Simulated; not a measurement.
B2W:

```
W B
1.0
     3.02000    0.00000    0.00000
    -1.51000    2.61540    0.00000
     0.00000    0.00000    3.05000
W B
1 2
Direct
  0.00000 0.00000 0.00000
  0.66667 0.33333 0.50000
  0.33333 0.66667 0.50000
```

- Program: an electronic-structure code
- Task: relaxation of cell and atoms
- Functional: PBEsol
- Potentials or basis: built-in PAW
- Cutoff: 420 eV (not typed: the program's choice for these potentials)
- k mesh: 10 × 10 × 9
- Occupations: fermi-dirac, width 0.05 eV
- Spin: no spin polarisation
- Hubbard terms: W d U = 5 eV

At the start: volume 8.03 Å³/atom.

**Question.** Where does the relaxation end?

**Answer.** It ends after 12 steps and the volume is 8.88 Å³/atom (+10.6 %); space group P6/mmm (No. 191, to 0.05 Å).

The path:
```tsv
step	energy change (eV)	largest force (eV/Å)	volume (Å³)
1	0.0000	0.0000	24.09
2	-0.2003	0.0000	25.79
3	-0.2323	0.0000	26.10
4	-0.3264	0.0000	26.14
5	-0.3669	0.0000	26.34
6	-0.3739	0.0000	26.50
7	-0.3741	0.0000	26.60
8	-0.3741	0.0000	26.59
9	-0.3879	0.0000	26.59
10	-0.3882	0.0000	26.65
11	-0.3882	0.0000	26.65
12	-0.3883	0.0000	26.65
```

Final structure:
```xyz
3
Lattice="2.9403 0.0000 0.0000 -1.4701 2.5464 0.0000 0.0000 0.0000 3.5601" Properties=species:S:1:pos:R:3 pbc="T T T"
W     0.0000    0.0000    0.0000
B     1.4701    0.8488    1.7800
B     0.0000    1.6976    1.7800
```

Caveat: the plane-wave basis is chosen anew once the cell has moved, so the energies of steps on either side of that aren't comparable; U without spin polarisation on a metal has little footing; the PAW data sets come from PBE, with cores solved anew for the run's functional, which leaves a small shift of forces and pressure; the U is typed as a test and isn't derived for this compound.

The PBEsol+U cell relaxation behind this (3 atoms in its input) needed 17 s of wall time on 2 threads of Arm Neoverse V2, with a peak memory of 0.34 GiB. The command was `dft run input.yaml --threads 2 --pin off --max-ram 5632MiB --backend cpu --events-out ev --progress --plain --runs-dir out`. The host was shared, and the program was a development build.
